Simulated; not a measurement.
Input of a run:

The input input.yaml:

```yaml
crystal:
  lattice:
    - [3.06, -2.72, 0.0]
    - [3.06, 2.72, 0.0]
    - [0.0, 0.0, 5.614]
  atoms:
    - { symbol: Br, position: [0.75, 0.25, 0.5] }
    - { symbol: Br, position: [0.25, 0.75, 0.0] }
    - { symbol: H, position: [0.925, 0.075, 0.321] }
    - { symbol: H, position: [0.075, 0.925, 0.821] }
hamiltonian:
  xc: pbe
  pseudopotentials: { kind: paw }
kpoints:
  mp_grid: { grid: [7, 7, 5] }
scf:
  occupations: { method: fermi_dirac, width: 0.05 }
output:
  forces: true
  stress: true
  eigenvalues: true
  write_density: true
  write_potential: true
  elf: true
  volumetric_format: npy
```

Potentials or basis: built-in PAW.

The run is started by

```sh
$ dft run input.yaml --threads 2 --pin off --max-ram 5120MiB --backend cpu --events-out ev --progress --plain --runs-dir out
```

(1) Estimate the band gap on the k mesh.

(2) What does it give for the pressure?

Answers

(1) 4.77 eV, direct.

(2) 3.5 GPa.

Caveat: odd divisions of the mesh miss points on the zone boundary, where band edges often lie, so the gap on the mesh can be too wide; forces of over 1 eV/Å show positions far from the minimum, so gaps and moduli don't describe the material at rest.

Timing: the PBE single point behind this (4 atoms in its input) took 4.8 s of wall time on 2 threads of Arm Neoverse V1, with a peak memory of 0.37 GiB. The host was shared, and the program was a development build.
